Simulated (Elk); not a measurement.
Tb under changes of volume

One of the cells (32.645 Å³/atom); the others are scaled copies at fixed shape and fractional positions:

```
Tb
1.0
     0.00000    2.53665    2.53665
     2.53665    0.00000    2.53665
     2.53665    2.53665    0.00000
Tb
1
Cartesian
  0.0000 0.0000 0.0000
```

This isn't the form of Tb at room conditions, which is hcp.

* Program: Elk 11.2.3 (patched build)
* Functional: PBE
* Potentials or basis: APW+lo converged
* rgkmax: 10
* k mesh: 9 × 9 × 9
* Occupations: fermi-dirac, width 0.05 eV
* Spin: collinear spin, ferromagnetic start
* Seed fields in the spheres: [6.0] a.u.

```csv
volume (Å³/atom),energy over the lowest point (meV/atom),moment (μB per cell)
30.084,24.67,5.90
30.724,15.25,6.07
31.365,8.26,6.11
32.645,?,?
33.285,0.00,6.17
33.925,1.17,6.20
```

Question: What does the run at 32.645 Å³/atom give?

Answer: Energy over the lowest point 0.80 meV/atom; moment 6.15 μB per cell.

Worked out: A Birch-Murnaghan fit of order 3 (a polynomial in V^(-2/3)) to the other rows has its minimum at 33.20 Å³/atom with B0 = V·E''(V) = 24 GPa (rough, since the energies scatter). It gives 0.73 meV/atom at 32.645 Å³/atom, against the run's 0.80. A parabola through the other rows of the moment, of slope 0.0252 μB per Å³/atom there, gives 6.20 μB, against the run's 6.15.

Energies are extrapolated to zero smearing.

Caveats: no other magnetic states were tried; the magnetic or orbital state may not be the lowest.

Timing: 6 timed runs behind this (PBE equation of state) took 86 s to 1.9 min of wall time each (median 91 s), on 4 threads of Arm Neoverse N1. Launch command: `OMP_NUM_THREADS=4 elk`. The hosts were shared with other jobs, which can slow a run.
